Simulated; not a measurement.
**A point defect in AlP**

All numbers below come from DFT PBE, scalar-relativistic, plane waves, PAW. (420 eV cutoff, 2×2×2 k-mesh, shifted by half a step, Gaussian smearing of 0.01 eV, collinear spin in charge 0 alone)

Host crystal, relaxed:

```xyz
2
Lattice="0.0000 2.7537 2.7537 2.7537 0.0000 2.7537 2.7537 2.7537 0.0000" Properties=species:S:1:pos:R:3 pbc="T T T"
Al    0.0000    0.0000    0.0000
P     4.1305    4.1305    4.1305
```

Supercell of 32 atoms, rows in host cell vectors: -1 -1 3; -1 -1 -1; 3 -1 -1. Atoms relax at the host's cell from a start displaced at random by 0.05 Å near the defect, so other minima may exist. The cell is small, so energies carry finite-size errors of tenths of an eV. The host's Kohn–Sham gap is 1.63 eV. Atoms are taken from and returned to the elements' standard states. Charged cells are corrected for image charges with the computed static dielectric tensor (mean 10.4) and aligned with the host's potential at far atoms (alignment terms reach 0.07 eV; the program doubts the alignment in some charges, where it is up to 0.07 eV). No band-filling term is added, and the Fermi level counts from the host's valence band top.

The defect is a foreign atom on an Al site at (0.000, 0.000, 0.000) of the host cell.

```json
{"charge": "+1", "E_f at the valence band top (eV)": "1.94", "over the neutral state (eV)": "0.45", "moment (μB)": "0.00", "largest move (Å)": "0.16", "atoms near the site": "2 P at 2.53 Å, 2 P at 2.54 Å"}
{"charge": "0", "E_f at the valence band top (eV)": "1.49", "over the neutral state (eV)": "0.00", "moment (μB)": "0.50", "largest move (Å)": "0.13", "atoms near the site": "4 P at 2.51 Å"}
{"charge": "-1", "E_f at the valence band top (eV)": "1.50", "over the neutral state (eV)": "0.01", "moment (μB)": "0.00", "largest move (Å)": "0.11", "atoms near the site": "4 P at 2.49 Å"}
```

Among the charges computed the stable one is 0 at the valence band top, changing to -1 at 0.01 eV. In charge +1 the extra carrier would gain by moving to a band edge of the host, so it isn't bound in the gap. In charge +1, 0 the cell has partly filled bands: a level of the defect may be part filled, the carrier may sit in the host's bands, or levels may cross between the k points, so transitions that involve it are doubtful. Fractional moments come from partly filled bands of the small cell.

Task: Which element is it? Judge by the nearest distance in charge 0 and covalent radii.
A. Se
B. P
C. Zr
D. Mg
E. Ti

Result: D. The nearest neighbour is P at 2.51 Å, and the summed covalent radii with P are 2.48 Å for Mg, 2.14 Å for P, 2.27 Å for Se, 2.67 Å for Ti, 2.82 Å for Zr, so Mg fits best. Bonds can miss such sums by a tenth of an ångström or more.

Run times: 7 of the runs behind this needed 1.9 to 68 s of wall time each (median 5.6 s), on 1 to 4 threads of Arm Neoverse V1 or Intel Xeon Platinum 8488C (Sapphire Rapids), where recorded. For example: PBE single point, 3.9 s on 4 threads; PBE relaxation (3 runs), 20 to 68 s each on 4 threads. Launch command of the longest: `dft run input.yaml --threads 4 --pin off --max-ram 10240MiB --backend cpu --events-out ev --progress --plain --runs-dir out`. Each time covers all that its run computed. Some machines were shared, so the times are rough. The program was a development build.
